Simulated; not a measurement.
## Spin spirals in EuGe2 (P-3m1)

```
Eu Ge
1.0
     4.35825    0.00000    0.00000
    -2.17913    3.77436    0.00000
     0.00000    0.00000    4.29063
Eu Ge
1 2
Direct
  0.00000 0.00000 0.00000
  0.66667 0.33333 0.51573
  0.33333 0.66667 0.48427
```

The source of the geometry is a structure from the Materials Project; atoms and cell stay fixed.

The runs share PBE, 7×7×10 k mesh, Fermi–Dirac smearing of 0.03 eV. PAW means the program on its default frozen-core files; LAPW is all-electron LAPW. Site moments are integrated in spheres about the atoms, whose radii differ between the methods. Start moments of the first PAW run (μB): Eu1 6.7.

Flat spirals without spin–orbit coupling: moments start in the xy plane and turn about z by q·R from cell to cell, and their directions inside a cell are free. q runs from Γ to A = (0.000, 0.000, 0.500) in reciprocal cell vectors. Energies count from each method's run at q = 0. Each q is a vector of the k mesh, and the mesh is shifted by q/2 where needed, so that both spin components are sampled on the same points as at q = 0. In the program a GGA is taken by the program's default for non-collinear spins.

| fraction of Γ–A | q (1/Å) | ΔF PAW (meV/cell) | ΔF LAPW (meV/cell) | largest moment, PAW (μB) |
| --- | --- | --- | --- | --- |
| 0.000 | 0.000 | 0.0 | 0.0 | 6.72 |
| 0.200 | 0.146 | -0.1 | – | 6.73 |
| 0.400 | 0.293 | -1.7 | -1.7 | 6.73 |
| 0.600 | 0.439 | -5.0 | – | 6.74 |
| 0.800 | 0.586 | -9.2 | – | 6.74 |
| 1.000 | 0.732 | -10.8 | -10.7 | 6.74 |

The lowest point lies at 1.000 of the way, 10.8 meV/cell under q = 0, so the antiferromagnetic state at the zone boundary wins along this line.

Problem. The line ends at half a reciprocal vector. Fit ΔF(f) = A₁(1 − cos πf) + A₂(1 − cos 2πf) to the PAW points, leaving out f = 0.400. What does it give?

Solution. A₁ = -5.5 and A₂ = +1.2 meV/cell, with a worst miss of 0.2 meV. At f = 0.400 the fit gives -1.6 meV against the computed -1.7. In a Heisenberg model A₁ and A₂ sum the couplings to the first and second lattice planes normal to q.

Problem. A further pair of PAW runs: cone of 30 degrees at 0.2 of the way from Γ to A (directions held, energy taken at the target), against the same at q = 0. What is the energy difference?

Solution. -0.2 meV/cell, with a largest moment of 6.72 μB.

Without U a semilocal functional puts the f levels too near the Fermi level, which can change moments and the order of magnetic states; site and cell moments are spin moments. Spin–orbit coupling is left out although heavy atoms are present. In at least one run the program's final test of stability wasn't made or came to no verdict. With open f shells a run can end in a state that isn't the lowest. These are results for the start and cell typed. The real compound can order otherwise, in a larger cell, or not at all, since semilocal functionals without spin fluctuations often overstate magnetism; near a collapse of the moment, mesh and smearing move it by tens of per cent.

Cost: 11 timed runs behind this (inputs of 3 atoms) took 1.7 to 12 min of wall time each (median 1.9 min), on 2 threads of Arm Neoverse V1. Launch command: `dft run input.yaml --threads 2 --pin off --max-ram 6144MiB --backend cpu --events-out ev --progress --plain --runs-dir out`. The hosts were shared, so the times are rough. The program was a development build.
